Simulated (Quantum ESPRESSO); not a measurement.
The system is CrB2.

```
Cr B
1.0
     2.97000    0.00000    0.00000
    -1.48500    2.57210    0.00000
     0.00000    0.00000    3.07000
Cr B
1 2
Cartesian
  0.0000 0.0000 0.0000
  1.4850 0.8574 1.5350
  0.0000 1.7147 1.5350
```

Base run:

```yaml
Program: Quantum ESPRESSO 7.5
Functional: LDA
Potentials_or_basis: GBRV 1.5 LDA
Cutoff: 612 eV
Density_cutoff: 4898 eV
k_mesh: 10 × 10 × 9
Occupations: fermi-dirac, width 0.05 eV
Spin: collinear spin, ferromagnetic start
Starting_moments: "[3.0, 0.0, 0.0] μB"
```

Its results: band gap on the k mesh none (metal or under the smearing width); pressure -18.8 GPa; net moment 0.86 μB per cell; site moments Cr +0.80; B -0.00 μB.

Problem. The run is repeated on the same cell with these changes: functional from LDA to PBEsol; potentials or basis from GBRV 1.5 LDA to GBRV 1.5 PBEsol. What comes out?

Solution. Band gap on the k mesh none (metal or under the smearing width); pressure -10.7 GPa; net moment 1.23 μB per cell; site moments Cr +1.16; B -0.01 μB.

Caveats: a cell with one magnetic atom can't hold antiferromagnetic order, which such compounds often take; so large a pressure means that the cell lies far from this level's equilibrium, or that cutoff or potentials fall short (some runs).

Wall times with 3 atoms in the input: PBEsol band structure, 31 s; LDA band structure, 36 s. They ran on 2 MPI ranks of Arm Neoverse V2. The times give a sense of scale, and aren't a controlled comparison. The hosts were shared with other jobs, which can slow a run.
